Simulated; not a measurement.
# CoCl2: the cost of one run

Method: DFT, PAW plane waves, r2scan.

## Step 1: The system as given

It takes space group R-3m (No. 166, trigonal). The conventional cell has a = 3.553 Å, b = 3.553 Å, c = 17.359 Å, α = 90.00°, β = 90.00°, γ = 120.00°. Co (site symmetry -3m) has 6 Cl at 2.45 Å as nearest neighbours. Around Cl (site symmetry 3m) lie 3 Co at 2.45 Å.

Coordinates:

```
CELL_PARAMETERS angstrom
1.77650 1.02566 5.78633
-1.77650 1.02566 5.78633
0.00000 -4.10265 11.57267
ATOMIC_POSITIONS crystal
Co 0.00000 0.00000 0.00000
Cl 0.58913 0.58913 0.29457
Cl 0.41087 0.41087 0.20543
Co 0.00000 0.00000 0.50000
Cl 0.58913 0.58913 0.79457
Cl 0.41087 0.41087 0.70543
```

## Step 2: A run

Contents of input.yaml:

```yaml
crystal:
  lattice:
    - [1.7765, 1.02566275, 5.78633333]
    - [-1.7765, 1.02566275, 5.78633333]
    - [0.0, -4.10265101, 11.57266667]
  atoms:
    - { symbol: Co, position: [0.0, 0.0, 0.0], spin: 3.0 }
    - { symbol: Cl, position: [0.58913333, 0.58913333, 0.29456667] }
    - { symbol: Cl, position: [0.41086667, 0.41086667, 0.20543333] }
    - { symbol: Co, position: [0.0, 0.0, 0.5], spin: 3.0 }
    - { symbol: Cl, position: [0.58913333, 0.58913333, 0.79456667] }
    - { symbol: Cl, position: [0.41086667, 0.41086667, 0.70543333] }
  symmetry: { tolerance: 0.0003 }
hamiltonian:
  xc: r2scan
  pseudopotentials: { kind: paw, paw: { folder: soft_1 } }
basis:
  ecutwfc: 500
magnetization:
  spin_polarized: true
scf:
  occupations: { method: fermi_dirac, width: 0.05 }
kpoints:
  mp_grid: { grid: [7, 7, 4], shift: [0, 0, 0] }
output:
  forces: true
  stress: true
  eigenvalues: true
```

Command:

```sh
dft run input.yaml --threads 2 --pin off --max-ram 5632MiB --backend cpu --events-out ev --progress --plain --runs-dir out
```

What time and memory should one allow on 2 threads of AMD EPYC 9R14 (Zen 4), shared host?

About 62 s, with a peak of 1.5 GiB.
